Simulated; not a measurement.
Relaxed bulk Zr3O:

```
Zr O
1.0
     5.65031    0.00000    0.00000
    -2.82516    4.89331    0.00000
     0.00000    0.00000    5.21535
Zr O
6 2
Direct
  0.33937 0.00000 0.00000
  0.33937 0.33937 0.50000
  0.00000 0.33937 0.00000
  0.66063 0.00000 0.50000
  0.66063 0.66063 0.00000
  0.00000 0.66063 0.50000
  0.33333 0.66667 0.25000
  0.66667 0.33333 0.75000
```

Miller indices refer to the conventional cell of P6_322 (No. 182), a = 5.650 Å, b = 5.650 Å, c = 5.215 Å, α = 90.00°, β = 90.00°, γ = 120.00°.

The (100) slab of 9 planes, 13.1 Å thick with 15 Å of vacuum as cut; outer planes Zr2O (top) and Zr2O (bottom).

These are results of DFT PBE, scalar-relativistic, plane waves, PAW, not measurements. Plane waves to 420 eV, a k mesh through Γ of 7×6×1 on the computed 24-atom cell and Gaussian smearing (0.10 eV); no spin polarisation. The cell repeats along c with a dipole correction in the vacuum.

With the atoms at the bulk's places:

```yaml
Surface_energy_mean_of_both_faces: 2.06 J/m²
Work_function: 3.09 eV
```

Question: What changes when all atoms relax within this surface cell and its symmetry?

Answer: The energy falls by 0.261 J/m² a face, and the largest move is 0.23 Å.

| Quantity | Value |
| --- | --- |
| Surface energy (mean of both faces) | 1.80 J/m² |
| Work function | 3.01 eV |

| plane (bottom to top) | atoms | spacing to next, bulk (Å) | relaxed (Å) | change (%) | rumpling (Å) |
| --- | --- | --- | --- | --- | --- |
| 1 | Zr2O | 1.651 | 1.463 | -11.4 | 0.031 |
| 2 | Zr2 | 1.651 | 1.697 | +2.8 | 0.000 |
| 3 | Zr2O | 1.592 | 1.586 | -0.4 | 0.003 |
| 4 | Zr2O | 1.651 | 1.655 | +0.2 | 0.044 |
| 5 | Zr2 | 1.651 | 1.655 | +0.2 | 0.000 |
| 6 | Zr2O | 1.592 | 1.586 | -0.4 | 0.044 |
| 7 | Zr2O | 1.651 | 1.697 | +2.8 | 0.003 |
| 8 | Zr2 | 1.651 | 1.463 | -11.4 | 0.000 |
| 9 | Zr2O |  |  |  | 0.031 |

Wall times, where recorded: PBE single point (2 runs, 8 to 24 atoms), 52 s to 2.6 min each; PBE cell relaxation (8 atoms), 3.7 min; PBE relaxation (24 atoms), 13 min. They ran on 2 threads of various AMD EPYC and Intel Xeon processors. Launch command: `dft run input.yaml --threads 2 --pin off --max-ram 5120MiB --backend cpu --events-out ev --progress --plain --runs-dir out`. The times give a sense of scale, and aren't a controlled comparison. The hosts were shared, so the times are rough. The program was a development build.
